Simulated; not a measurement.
The calculation used an electronic-structure code, DFT PBE, scalar-relativistic, plane waves, PAW. All cells share a 420 eV cutoff and Γ-centred k meshes spaced at most about 0.3 Å⁻¹ (about 0.25 or finer for metals, 2π included). No spin polarisation.

All energies are static (0 K, no zero-point motion).

Question: Which of these relaxed structures of SiC is the lowest in energy?
1.

```
Si C
1.0
     1.54919    0.89443    3.63685
    -1.54919    0.89443    3.63685
     0.00000   -1.78885    3.63685
Si C
1 1
Direct
  0.83465 0.83465 0.83465
  0.16529 0.16529 0.16529
```

2.

```
Si C
1.0
     1.93470   -4.83923    0.00000
     1.93470    4.83923    0.00000
     0.00000    0.00000    3.16123
Si C
2 2
Direct
  0.17738 0.82262 0.00000
  0.82262 0.17738 0.00000
  0.07085 0.92915 0.50000
  0.92915 0.07085 0.50000
```

3.

```
Si C
1.0
     5.35710    0.00000    0.00000
     0.00000    5.35710    0.00000
     0.00000    0.00000    5.35710
Si C
6 6
Direct
  0.75000 0.50000 0.00000
  0.50000 0.00000 0.75000
  0.00000 0.75000 0.50000
  0.00000 0.25000 0.50000
  0.25000 0.50000 0.00000
  0.50000 0.00000 0.25000
  0.50000 0.75000 0.00000
  0.75000 0.00000 0.50000
  0.00000 0.50000 0.75000
  0.25000 0.00000 0.50000
  0.00000 0.50000 0.25000
  0.50000 0.25000 0.00000
```

Answer: 3. The next of these, cell 1, lies 269 meV/atom higher. Forms: cell 3 Pm-3n; cell 1 R3m; cell 2 Cmmm. Counting C atoms around Si (those within 1.25 times the shortest such distance or 1.15 times the sum of covalent radii): cell 3 has Si 4; cell 1 has Si 3; cell 2 has Si 2. Cell 2 holds Si–Si chains (shortest 2.39 Å) and C–C pairs (shortest 1.37 Å) (bonds between like non-metal atoms; other contacts aren't counted). All come from invented guesses. The lowest form computed isn't among them: it has space group P6_3mc (No. 186), 10.5 Å³/atom, is reached from a Materials Project cell and lies 224 meV/atom below the best shown.

No dispersion correction is applied, so the spacing and binding between layers, chains or molecules are poorly described (R3m), and this can change margins and order among such cells. Cells relaxed within their symmetry can be saddle points. Some types were kept out of the candidates beforehand, so the set may lack a known form.
